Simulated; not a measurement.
Crystal: NiPt.

```
CELL_PARAMETERS angstrom
2.70994 0.00000 0.00000
0.00000 2.70994 0.00000
0.00000 0.00000 3.57832
ATOMIC_POSITIONS crystal
Pt 0.00000 0.00000 0.00000
Ni 0.50000 0.50000 0.50000
```

The cell comes from a database or a generator and needn't be the stable form of this composition.

Base run:

- Program: an electronic-structure code
- Functional: PBEsol
- Potentials or basis: all-electron LAPW, scalar-relativistic
- Cutoff: 291 eV (chosen from the basis error)
- Basis error allowed: 0.001 eV/atom
- k mesh: 10 × 10 × 8
- Occupations: fermi-dirac, width 0.05 eV
- Spin: collinear spin, ferromagnetic start
- Starting moments: [0.0, 1.0] μB

Its results: pressure -5.4 GPa; net moment 1.10 μB per cell; site moments Pt +0.37; Ni +0.76 μB.

**Question.** The run is repeated on the same cell with these changes: functional from PBEsol to LDA. What comes out?

**Answer.** Pressure -11.9 GPa; net moment 1.00 μB per cell; site moments Pt +0.33; Ni +0.69 μB.

LDA binds more tightly than PBEsol, so the same cell stands under less pressure.

Wall-clock times with 2 atoms in the input: PBEsol band structure, 2.5 min; LDA band structure, 2.6 min. They ran on 2 threads of Intel Xeon at 2.5 GHz (Skylake/Cascade Lake). This isn't a like-for-like benchmark. The hosts were shared, and the program was a development build.
